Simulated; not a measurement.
Runs of the program on InSe. It takes space group R3m (No. 160, trigonal). The conventional cell has a = 4.000 Å, b = 4.000 Å, c = 25.320 Å, α = 90.00°, β = 90.00°, γ = 120.00°. Around In (site symmetry 3m) lie 3 Se at 2.63 Å and 1 In at 2.82 Å. In (site symmetry 3m) is surrounded by 3 Se at 2.64 Å and 1 In at 2.82 Å. Around Se (site symmetry 3m) lie 3 In at 2.63 Å. Around Se (site symmetry 3m) lie 3 In at 2.64 Å.

| level | cutoff (eV) | gap on the mesh (eV) | pressure (GPa) | relaxed volume (Å³/atom) | largest force (eV/Å) |
| --- | --- | --- | --- | --- | --- |
| r2SCAN | 500 | 0.92 | 0.0 | (d) | 0.01 |
| revPBE | 420 | 1.16 | 0.0 | 39.82 | - |
| PBE | 420 | 0.74 | 0.0 | (a) | - |
| LDA | 420 | 0.20 | 0.0 | 27.80 | - |
| RPBE | 420 | 1.06 | 0.0 | (b) | 0.01 |
| PBEsol | 420 | (c) | 0.0 | 29.33 | - |

Alike in all rows: task relaxation of cell and atoms; potentials or basis built-in PAW; no spin polarisation; cell relaxed; k mesh 8 × 8 × 8; smearing fermi-dirac 0.05 eV.

Estimate the missing entries.

(a) 33.45; (b) 39.10; (c) 0.37; (d) 30.74.

Caveats: the plane-wave basis is chosen anew once the cell has moved, so the energies of steps on either side of that aren't comparable; spin-orbit coupling is left out, which moves the levels of the heavy elements; the PAW data sets come from PBE, with cores solved anew for the run's functional, which leaves a small shift of forces and pressure (some runs); the volume moved by over 15 % (some runs).

A k mesh can miss the band edges, and the runs leave out spin-orbit coupling on In, Se.

Wall times with 4 atoms in the input: PBEsol cell relaxation, 80 s; LDA cell relaxation, 1.9 min; PBE cell relaxation, 2.3 min; r2SCAN cell relaxation, 2.8 min; RPBE cell relaxation, 4.5 min; revPBE cell relaxation, 5.8 min. They ran on 2 threads of Intel Xeon Platinum 8259CL (Skylake/Cascade Lake). This isn't a like-for-like benchmark. The hosts were shared, so the times are rough. The program was a development build.
